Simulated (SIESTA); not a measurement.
BeSe:

```
Se Be
1.0
     0.00000    2.53500    2.53500
     2.53500    0.00000    2.53500
     2.53500    2.53500    0.00000
Se Be
1 1
Direct
  0.75000 0.75000 0.75000
  0.00000 0.00000 0.00000
```

Program: SIESTA 5.4.2. Alike in all runs: task band structure; no spin polarisation; cell as given; k mesh 9 × 9 × 9; smearing fermi-dirac 0.05 eV; grid cutoff 800 Ry; energy shift 0.003 Ry.

Task: Order these runs on this cell by their pressure, lowest first.
A. level PBEsol; potentials or basis PseudoDojo 0.4 standard (PBEsol files), DZP (energy shift 0.003 Ry; two zetas on semicore shells)
B. level BLYP; potentials or basis PseudoDojo 0.4 standard (PBE files), DZP (energy shift 0.003 Ry; two zetas on semicore shells)
C. level LDA; potentials or basis PseudoDojo 0.4 standard (LDA files), DZP (energy shift 0.003 Ry; two zetas on semicore shells)

Result: C (1.5 GPa), A (3.6 GPa), B (7.2 GPa).

Caveats: short orbitals over semicore shells can move pressures by several GPa; the basis of atomic orbitals isn't converged, which shifts pressures, moduli and gaps; the potentials were made for another functional, which shifts forces and pressure (some runs).

Runs at the PBE level aren't shown here.

Wall-clock times with 2 atoms in the input: BLYP band structure, 24 s; LDA band structure, 26 s; PBEsol band structure, 27 s. They ran on one thread of Arm Neoverse V2. Each time covers all that its run computed. The hosts were shared with other jobs, which can slow a run.
